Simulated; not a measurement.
Input for the program (plane-wave DFT), CaHg:

```yaml
crystal:
  lattice:
    - [3.75465468, 0.0, 0.0]
    - [0.0, 3.75465468, 0.0]
    - [0.0, 0.0, 3.75465468]
  atoms:
    - { symbol: Ca, position: [0.0, 0.0, 0.0] }
    - { symbol: Hg, position: [0.5, 0.5, 0.5] }
basis:
  ecutwfc: 420
kpoints:
  mp_grid: { grid: [6, 6, 6] }
hamiltonian:
  xc: pbe
  hubbard: { sites: [{ species: Hg, l: d, u_eff: 2.8 }], projectors: atomic }
scf:
  occupations: { method: gaussian, width: 0.1 }
output:
  forces: true
  stress: true
  eigenvalues: true
```

Command:

```bash
dft run input.yaml --threads 1 --pin off --max-ram 1331MiB --backend cpu --events-out ev --progress --plain --runs-dir out
```

Output, shortened (HF is the Harris–Foulkes energy, dr2 the density residual in eV):

```text
Pseudopotential: Ca, paw, valence charge 10, recommended cutoff 420 eV (normal)
Pseudopotential: Hg, paw, valence charge 20, recommended cutoff 420 eV (normal)
Crystal: 2 atoms, lattice volume = 52.931 Å³
Basis set: ecut = 420 eV, 1021 PW (Γ), exchange–correlation on 54×54×54 points (8 copies of the dense FFT grid, shifted against one another)
Bands: 19, of which v1, the nominal top of the filled ones, is band 15 counted from 1 (14 counted from 0)
Symmetry: 48 space group operations
Space group: Pm-3m (ITA 221), of the structure as read, at distance tolerance 3.8e-5 Å
k-points: 20 of 216
Initial density: superposition of atomic densities
SCF iter   1: HF=-15634.034210 eV  Δρ=9.38e-2  dr2=9.03e0
SCF iter   2: HF=-15631.880086 eV  Δρ=3.30e-2  dr2=1.46e0
SCF iter   3: HF=-15631.441576 eV  Δρ=1.30e-2  dr2=1.81e-1
SCF iter   4: HF=-15631.378490 eV  Δρ=3.20e-3  dr2=4.82e-3
SCF iter   5: HF=-15631.378074 eV  Δρ=7.57e-4  dr2=4.88e-4
SCF iter   6: HF=-15631.378015 eV  Δρ=1.58e-4  dr2=2.42e-5
SCF iter   7: HF=-15631.378014 eV  Δρ=3.45e-5  dr2=5.83e-7
SCF iter   8: F=-15631.378014 eV  HF=-15631.378014 eV  Δρ=1.04e-5  dr2=8.12e-8
SCF 1 converged in 8 iterations: F = -15631.378014 eV  dr2 = 8.12e-8
SCF converged after 8 iterations
Free energy (F): -15631.378014 eV
E sigma→0 (E₀):  -15631.370749 eV
Entropy (-TS):   -0.014530 eV (-7.265 meV/atom)
Fermi energy:    11.078180 eV
--- Forces (eV/Å), atoms counted from 1 ---
  atom   1  Ca    -0.00000000     0.00000000    -0.00000000
  atom   2  Hg     0.00000000    -0.00000000     0.00000000
--- Stress (GPa, compression-positive) ---
        1.996127       0.000000       0.000000
       -0.000000       1.996127       0.000000
        0.000000       0.000000       1.996127
  P = ⅓ Tr σ = 1.9961 GPa (19.961 kbar)
```

The inputs are trials, many of them unsound on purpose. Their numbers show the effect of the settings and aren't properties of the material. Under a U the state reached may not be the lowest.

Wall time of the runs with 2 atoms in the input: PBE single point, 2.7 s; PBE+U single point, 3.5 s. They ran on one thread (processor not recorded). The times give a sense of scale, and aren't a controlled comparison. The program was a development build.
